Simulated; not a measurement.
SrCo2P2:

```
Sr Co P
1.0
    -1.89700    1.89700    5.80500
     1.89700   -1.89700    5.80500
     1.89700    1.89700   -5.80500
Sr Co P
1 2 2
Direct
  0.00000 0.00000 0.00000
  0.25000 0.75000 0.50000
  0.75000 0.25000 0.50000
  0.64750 0.64750 0.00000
  0.35250 0.35250 0.00000
```

| Item | Value |
| --- | --- |
| Program | unnamed code |
| Task | relaxation of cell and atoms |
| Functional | PBE |
| Dispersion | D3(BJ) |
| Potentials or basis | built-in PAW |
| Cutoff | 420 eV (not typed: the program's choice for these potentials) |
| k mesh | 10 × 10 × 10 |
| Occupations | fermi-dirac, width 0.05 eV |
| Spin | collinear spin, ferromagnetic start |
| Starting moments | [0.0, 2.0, 2.0, 0.0, 0.0] μB |

At the start: volume 16.71 Å³/atom.

Q: Where does the relaxation end?

A: It ends after 5 steps and the volume is 15.87 Å³/atom (-5.0 %); space group I4/mmm (No. 139, to 0.05 Å); moment 0.65 μB per cell.

Step by step:
| step | energy change (eV) | largest force (eV/Å) | volume (Å³) |
| --- | --- | --- | --- |
| 1 | 0.0000 | 0.6350 | 83.56 |
| 2 | -0.0716 | 0.4889 | 79.53 |
| 3 | -0.0897 | 0.0550 | 79.35 |
| 4 | -0.0899 | 0.0005 | 79.37 |
| 5 | -0.0887 | 0.0002 | 79.37 |

Final structure:
```
CELL_PARAMETERS angstrom
-1.86880 1.86880 5.68186
1.86880 -1.86880 5.68186
1.86880 1.86880 -5.68186
ATOMIC_POSITIONS crystal
Sr 0.00000 0.00000 0.00000
Co 0.25000 0.75000 0.50000
Co 0.75000 0.25000 0.50000
P 0.64828 0.64828 0.00000
P 0.35172 0.35172 0.00000
```

Caveat: the plane-wave basis is chosen anew once the cell has moved, so the energies of steps on either side of that aren't comparable.

Time and hardware: the PBE+D3(BJ) cell relaxation behind this (5 atoms in its input) took 29 s of wall time on 2 threads of AMD EPYC 9R45 (Zen 5), with a peak memory of 0.76 GiB. Launch command: `dft run input.yaml --threads 2 --pin off --max-ram 5632MiB --backend cpu --events-out ev --progress --plain --runs-dir out`. The host was shared, and the program was a development build.
